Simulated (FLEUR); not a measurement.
Mg3Si: equation of state with r2SCAN

The system is Mg3Si.

```xyz
4
Lattice="3.1273 0.0000 0.0000 0.0000 4.9352 0.0000 0.0000 0.0000 5.1963" Properties=species:S:1:pos:R:3 pbc="T T T"
Si    1.5636    0.0000    0.8541
Mg    1.5636    2.4676    4.3721
Mg    0.0000    2.4676    1.6965
Mg    0.0000    0.0000    3.4700
```

The cell comes from a database or a generator and needn't be the stable form of this composition.

| Property | Result |
| --- | --- |
| Program | FLEUR MaX-R8.1 (later development tree) |
| Task | equation of state |
| Functional | r2SCAN |
| Potentials or basis | all-electron |
| Basis | FLAPW |
| Kmax | 4.1 1/bohr |
| k mesh | 9 × 6 × 5 |
| Occupations | fermi-dirac, width 0.05 eV |
| Spin | no spin polarisation |

The equilibrium volume is 19.67 Å³/atom. The bulk modulus at fixed shape and positions is 48 GPa.

Energy against volume, from the lowest point:
```
volume (Å³/atom)  energy (meV/atom)
          18.847               4.47
          19.248               0.32
          20.050               0.00
          20.852               8.72
          21.252              15.94
```

Caveat: the meta-GGA is that of a development version, with a GGA for the radial functions and cores and without core tails; the cell was scaled at fixed shape and fractional positions, which overstates the stiffness of a crystal with free parameters, most of all of layers and chains.
